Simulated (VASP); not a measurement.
Here is a VASP 6.6.1 calculation.

POSCAR

```
SnS
1.0
    0.0000000000      2.9000000000      2.9000000000
    2.9000000000      0.0000000000      2.9000000000
    2.9000000000      2.9000000000      0.0000000000
Sn S
1 1
Direct
    0.5000000000      0.5000000000      0.5000000000
    0.0000000000      0.0000000000      0.0000000000
```

The input INCAR.step1:

```
  PREC = Accurate
  ENCUT = 450
  EDIFF = 1E-8
  ISMEAR = 0
  SIGMA = 0.01
  LREAL = F
  LASPH = T
  NELM = 100
  ALGO = Normal
  LWAVE = T
  LCHARG = F
  GGA = PE
```

File INCAR.step2:

```
  PREC = Accurate
  ENCUT = 450
  EDIFF = 1E-8
  ISMEAR = 0
  SIGMA = 0.01
  LREAL = F
  LASPH = T
  NELM = 1
  ALGO = Exact
  LWAVE = T
  LCHARG = F
  GGA = PE
  NBANDS = 347
  LOPTICS = T
  ISTART = 1
```

File INCAR.step3:

```
  PREC = Accurate
  ENCUT = 450
  EDIFF = 1E-8
  ISMEAR = 0
  SIGMA = 0.01
  LREAL = F
  LASPH = T
  ALGO = EVGW0
  LWAVE = F
  LCHARG = F
  GGA = PE
  NELMGW = 1
  NBANDS = 347
  ENCUTGW = 210
  NOMEGA = 50
  PRECFOCK = Fast
  ISTART = 1
  NBANDSGW = 18
```

KPOINTS

```
regular mesh
0
Gamma
  4 4 4
```

Potentials or basis: VASP PAW PBE potentials, release 64 (Sn_d_GW, S_GW).

The run is started by

```console
$ cat potpaw_PBE.64/Sn_d_GW/POTCAR potpaw_PBE.64/S_GW/POTCAR > POTCAR
$ cp INCAR.step1 INCAR
$ mpirun -np 1 vasp_std > vasp.out
$ cp INCAR.step2 INCAR
$ mpirun -np 1 vasp_std > vasp.out
$ cp INCAR.step3 INCAR
$ mpirun -np 1 vasp_std > vasp.out
```

Task: Predict the quasiparticle gap.

Result: 0.67 eV.

Task: Predict the least direct quasiparticle gap.

Result: 0.67 eV.

Task: Estimate the band gap on the k mesh, mean-field level.

Result: 0.61 eV, direct.

Caveat: the k mesh is coarse (spacing up to 0.47 Å⁻¹), so the values aren't converged; bands, screening cutoff and mesh are small and nothing is extrapolated, so the quasiparticle values aren't converged; spin-orbit coupling is left out, which moves the levels of the heavy elements. A k mesh can miss the band edges.

Timing: the VASP run behind this (2 atoms in its input) took 5.9 min of wall time on one MPI rank of Intel Xeon 6975P-C (Granite Rapids). The host was shared with other jobs, which can slow a run.
